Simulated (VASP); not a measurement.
Write the native input for VASP 6.6.1 that does the following.

```
Task                   : atomic charges
Functional             : revPBE
Potentials or basis    : VASP PAW PBE potentials, release 64 (Mn_pv, O)
Cutoff                 : 520 eV
k mesh                 : 7 × 7 × 7
Occupations            : gaussian, width 0.05 eV
Spin                   : collinear spin, ferromagnetic start
Starting moments       : [4.0, 4.0, 0.0, 0.0, 0.0, 0.0, 0.0, 0.0] μB
Hubbard terms          : Mn d U = 1 eV, J = 1.0 eV
LDAUTYPE               : 2
Hund's J               : 1
Further INCAR settings : ALGO = Fast; EDIFF = 1e-06
```

The structure of MnO3 lies in POSCAR:

```
MnO3
1.0
   -2.8445430000      3.1381730000      2.6064000000
    2.8445430000     -3.1381730000      2.6064000000
    2.8445430000      3.1381730000     -2.6064000000
Mn O
2 6
Cartesian
   -0.0089034196     -0.0079395777     -0.0029243808
   -0.0089460877      3.1409753885      0.0008418672
    1.4241744993      4.0235614394      1.3034163312
    1.4372764643      2.2646970654     -1.3036717584
   -1.4162439134      4.0374760984      1.3025614320
    1.4238701332     -0.8983585084      1.2962982528
    0.0035101661      1.5826998945      0.9893216736
    2.8419743777      1.5788556325      1.6391936304
```

The cell comes from a database or a generator and needn't be the stable form of this composition.

The cell isn't the ideal one: atoms moved at random, drawn with an rms of 0.02 Å.

These files were run (other wordings do the same):

INCAR

```
ALGO     = Fast           # electronic algorithm
EDIFF    = 1E-6           # SCF threshold, eV
ENCUT    = 520            # plane-wave cutoff, eV
GGA      = RE             # functional
ISIF     = 2              # what is computed and relaxed
ISMEAR   = 0              # smearing method
ISPIN    = 2              # spin polarisation
LASPH    = True           # aspherical terms in the spheres
LCHARG   = False          # write CHGCAR
LDAU     = True           # DFT+U
LDAUJ    = 1 0          
LDAUL    = 2 -1           # shell
LDAUPRINT= 1            
LDAUTYPE = 2            
LDAUU    = 1 0            # U, eV
LMAXMIX  = 4              # l up to which the mixer works
LORBIT   = 11             # projections on sites
LREAL    = False          # projectors in reciprocal space
LWAVE    = False          # write WAVECAR
MAGMOM   = 4 4 0 0 0 0 0 0 # initial moments
NELM     = 100            # most SCF steps
PREC     = Accurate       # precision mode
SIGMA    = 0.05           # smearing width, eV
```

KPOINTS

```
k-points
0
Gamma
  7 7 7
```

Potentials or basis: VASP PAW PBE potentials, release 64 (Mn_pv, O).

Run with:

```bash
$ cat potpaw_PBE.64/Mn_pv/POTCAR potpaw_PBE.64/O/POTCAR > POTCAR
$ mpirun -np 1 vasp_std > vasp.out
```

It gave:

```json
{
  "Pressure": "-3.9 GPa",
  "Largest force": "1.336 eV/Å",
  "Band gap on the k mesh": "none (metal or under the smearing width)",
  "Net moment": "6.00 μB per cell",
  "Site moments": "Mn +3.26, +3.27; O -0.15, -0.14, -0.03, -0.02 μB",
  "Valence electrons inside the program's atomic spheres": "Mn 11.45; O 4.93, 4.95, 4.97"
}
```

Caveat: the PAW data sets were made with another functional, which shifts forces and pressure a little; only a ferromagnetic start was run, and an antiferromagnetic order may lie lower in energy.

Run time: 25 min on 1 thread of Intel(R) Xeon(R) 6975P-C (Granite Rapids), with other jobs on the host, peak memory 0.92 GiB.
